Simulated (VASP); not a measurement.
# LiAg (Pm-3m) in VASP: reference runs, part 2 of 2

VASP 6.6.1.

### 4 Equation of state, PBE, 14.94 Å³/atom (volume scaled by 0.94)

The input, INCAR:

```
  ALGO = Normal
  EDIFF = 1E-7
  ENCUT = 520
  GGA = PE
  ISIF = 2
  ISMEAR = -1
  LASPH = T
  LCHARG = F
  LREAL = F
  LWAVE = F
  NBANDS = 14
  NELM = 100
  PREC = Accurate
  SIGMA = 0.05
```

The input, KPOINTS:

```
k-points
0
Gamma
  8 8 8
```

The input, POSCAR:

```
LiAg
1.0
    3.1033287924      0.0000000000      0.0000000000
    0.0000000000      3.1033287924      0.0000000000
    0.0000000000      0.0000000000      3.1033287924
Ag Li
1 1
Direct
    0.5000000000      0.5000000000      0.5000000000
    0.0000000000      0.0000000000      0.0000000000
```

Run with:

```
cat potpaw_PBE.64/Ag/POTCAR potpaw_PBE.64/Li_sv/POTCAR > POTCAR
mpirun -np 1 vasp_std > vasp.out
```

Run time: 12 s. Hardware: 1 thread of AMD EPYC 7R13 (Zen 3), shared host; peak memory 0.11 GiB.

The run converged. Its results:

```yaml
Free_energy: -5.0759 eV
Band_gap_on_the_k_mesh: none (metal or under the smearing width)
```

Caveat: the cutoff is under 1.25 times the usual one of these potentials, so pressure, stress and relaxed cells hold a basis-set (Pulay) error.

### 5 Equation of state, PBE, 15.26 Å³/atom (volume scaled by 0.96)

The input, INCAR:

```
ALGO = Normal ; EDIFF = 1E-7
ENCUT = 520 ; GGA = PE
ISIF = 2 ; ISMEAR = -1
LASPH = True ; LCHARG = False
LREAL = False ; LWAVE = False
NBANDS = 14 ; NELM = 60
PREC = Accurate ; SIGMA = 0.05
```

KPOINTS is that of step 4.

The input, POSCAR:

```
LiAg
1.0
    3.1251839406      0.0000000000      0.0000000000
    0.0000000000      3.1251839406      0.0000000000
    0.0000000000      0.0000000000      3.1251839406
Ag Li
1 1
Direct
    0.5000000000      0.5000000000      0.5000000000
    0.0000000000      0.0000000000      0.0000000000
```

Run with:

```
cat potpaw_PBE.64/Ag/POTCAR potpaw_PBE.64/Li_sv/POTCAR > POTCAR
mpirun -np 1 vasp_std > vasp.out
```

Run time: 13 s. Hardware: 1 thread of AMD EPYC 7R13 (Zen 3), shared host; peak memory 0.11 GiB.

Results (log left out):

| Quantity | Value |
| --- | --- |
| Free energy | -5.0876 eV |
| Band gap on the k mesh | none (metal or under the smearing width) |

Caveat: the cutoff is under 1.25 times the usual one of these potentials, so pressure, stress and relaxed cells hold a basis-set (Pulay) error.

### 6 Equation of state, PBE, 15.58 Å³/atom (volume scaled by 0.98)

The input, INCAR:

```
ALGO = Normal
EDIFF = 1E-7
ENCUT = 520
GGA = PE
ISIF = 2
ISMEAR = -1
LASPH = T
LCHARG = F
LREAL = F
LWAVE = F
NBANDS = 14
NELM = 60
PREC = Accurate
SIGMA = 0.05
```

KPOINTS is that of step 5.

The input, POSCAR:

```
LiAg
1.0
    3.1467376144      0.0000000000      0.0000000000
    0.0000000000      3.1467376144      0.0000000000
    0.0000000000      0.0000000000      3.1467376144
Ag Li
1 1
Direct
    0.5000000000      0.5000000000      0.5000000000
    0.0000000000      0.0000000000      0.0000000000
```

Potentials or basis: VASP PAW PBE potentials, release 64 (Ag, Li_sv).

Run with:

```
cat potpaw_PBE.64/Ag/POTCAR potpaw_PBE.64/Li_sv/POTCAR > POTCAR
mpirun -np 1 vasp_std > vasp.out
```

It took 12 s on 1 thread of AMD EPYC 7R13 (Zen 3), shared host; peak memory 0.11 GiB.

It converged, with:

```yaml
Free_energy: -5.0949 eV
Band_gap_on_the_k_mesh: none (metal or under the smearing width)
```

Caveat: the cutoff is under 1.25 times the usual one of these potentials, so pressure, stress and relaxed cells hold a basis-set (Pulay) error.

### 7 Equation of state, PBE, 16.22 Å³/atom (volume scaled by 1.02)

The input, INCAR:

```
  ALGO = Normal
  EDIFF = 1E-7
  ENCUT = 520
  GGA = PE
  ISIF = 2
  ISMEAR = -1
  LASPH = True
  LCHARG = False
  LREAL = False
  LWAVE = False
  NBANDS = 14
  NELM = 60
  PREC = Accurate
  SIGMA = 0.05
```

KPOINTS is that of step 6.

The input, POSCAR:

```
LiAg
1.0
    3.1889807439      0.0000000000      0.0000000000
    0.0000000000      3.1889807439      0.0000000000
    0.0000000000      0.0000000000      3.1889807439
Ag Li
1 1
Direct
    0.5000000000      0.5000000000      0.5000000000
    0.0000000000      0.0000000000      0.0000000000
```

Run with:

```
cat potpaw_PBE.64/Ag/POTCAR potpaw_PBE.64/Li_sv/POTCAR > POTCAR
mpirun -np 1 vasp_std > vasp.out
```

It took 13 s on 1 thread of AMD EPYC 7R13 (Zen 3), shared host; peak memory 0.11 GiB.

Results (log left out):

| Item | Value |
| --- | --- |
| Free energy | -5.0981 eV |
| Band gap on the k mesh | none (metal or under the smearing width) |

Caveat: the cutoff is under 1.25 times the usual one of these potentials, so pressure, stress and relaxed cells hold a basis-set (Pulay) error.

### 8 Equation of state, PBE, 16.53 Å³/atom (volume scaled by 1.04)

The input, INCAR:

```
ALGO     = Normal         # electronic algorithm
EDIFF    = 1E-7           # SCF threshold, eV
ENCUT    = 520            # plane-wave cutoff, eV
GGA      = PE             # functional
ISIF     = 2              # what is computed and relaxed
ISMEAR   = -1             # smearing method
LASPH    = T              # aspherical terms in the spheres
LCHARG   = F              # write CHGCAR
LREAL    = F              # projectors in reciprocal space
LWAVE    = F              # write WAVECAR
NBANDS   = 14             # bands
NELM     = 60             # most SCF steps
PREC     = Accurate       # precision mode
SIGMA    = 0.05           # smearing width, eV
```

KPOINTS is that of step 7.

The input, POSCAR:

```
LiAg
1.0
    3.2096889913      0.0000000000      0.0000000000
    0.0000000000      3.2096889913      0.0000000000
    0.0000000000      0.0000000000      3.2096889913
Ag Li
1 1
Direct
    0.5000000000      0.5000000000      0.5000000000
    0.0000000000      0.0000000000      0.0000000000
```

Run with:

```
cat potpaw_PBE.64/Ag/POTCAR potpaw_PBE.64/Li_sv/POTCAR > POTCAR
mpirun -np 1 vasp_std > vasp.out
```

It took 14 s on 1 thread of AMD EPYC 7R13 (Zen 3), shared host; peak memory 0.11 GiB.

The run converged. Its results:

| Item | Value |
| --- | --- |
| Free energy | -5.0948 eV |
| Band gap on the k mesh | none (metal or under the smearing width) |

Caveat: the cutoff is under 1.25 times the usual one of these potentials, so pressure, stress and relaxed cells hold a basis-set (Pulay) error.

### 9 Equation of state, PBE, 16.85 Å³/atom (volume scaled by 1.06)

The input, INCAR:

```
SYSTEM = LiAg
PREC = Accurate
ENCUT = 520
EDIFF = 1E-7
ISMEAR = -1
SIGMA = 0.05
LREAL = .FALSE.
LASPH = .TRUE.
NELM = 100
ALGO = Normal
ISIF = 2
LWAVE = .FALSE.
LCHARG = .FALSE.
GGA = PE
NBANDS = 14
```

The input, KPOINTS:

```
Automatic mesh
0
G
  8 8 8
  0 0 0
```

The input, POSCAR:

```
LiAg
1.0
    3.2301334214      0.0000000000      0.0000000000
    0.0000000000      3.2301334214      0.0000000000
    0.0000000000      0.0000000000      3.2301334214
Ag Li
1 1
Direct
    0.5000000000      0.5000000000      0.5000000000
    0.0000000000      0.0000000000      0.0000000000
```

Potentials or basis: VASP PAW PBE potentials, release 64 (Ag, Li_sv).

Run with:

```
cat potpaw_PBE.64/Ag/POTCAR potpaw_PBE.64/Li_sv/POTCAR > POTCAR
mpirun -np 1 vasp_std > vasp.out
```

It took 13 s on 1 thread of AMD EPYC 7R13 (Zen 3), shared host; peak memory 0.11 GiB.

It converged, with:

```yaml
Free_energy: -5.0886 eV
Band_gap_on_the_k_mesh: none (metal or under the smearing width)
```

Caveat: the cutoff is under 1.25 times the usual one of these potentials, so pressure, stress and relaxed cells hold a basis-set (Pulay) error.

### 10 Equation of state, PBE

No new run: the results of the series are fitted here.

Results:

```
Equilibrium volume                      : 16.04 Å³/atom
Bulk modulus                            : 43 GPa
Pressure derivative of the bulk modulus : 4.6
```

Energy against volume, from the lowest point:
| volume (Å³/atom) | energy (meV/atom) |
| --- | --- |
| 14.944 | 11.21 |
| 15.261 | 5.35 |
| 15.579 | 1.68 |
| 15.897 | 0.00 |
| 16.215 | 0.08 |
| 16.533 | 1.74 |
| 16.851 | 4.81 |

Caveat: the cutoff is under 1.25 times the usual one of these potentials, so pressure, stress and relaxed cells hold a basis-set (Pulay) error.

### 11 The runs side by side

```tsv
task	cell	gap on the mesh (eV)
single point	as given	none
single point	atoms moved at random, drawn with an rms of 0.05 Å	none
equation of state	as given	-
```

Alike in all rows: level PBE; potentials or basis VASP PAW PBE potentials, release 64 (Ag, Li_sv); no spin polarisation; k mesh 8 × 8 × 8; cutoff (eV) 520; smearing fermi-dirac 0.05 eV.

Caveats: the cutoff is under 1.25 times the usual one of these potentials, so pressure, stress and relaxed cells hold a basis-set (Pulay) error.

Total energies depend on the potentials used, so only differences within one code and one set of settings carry meaning.
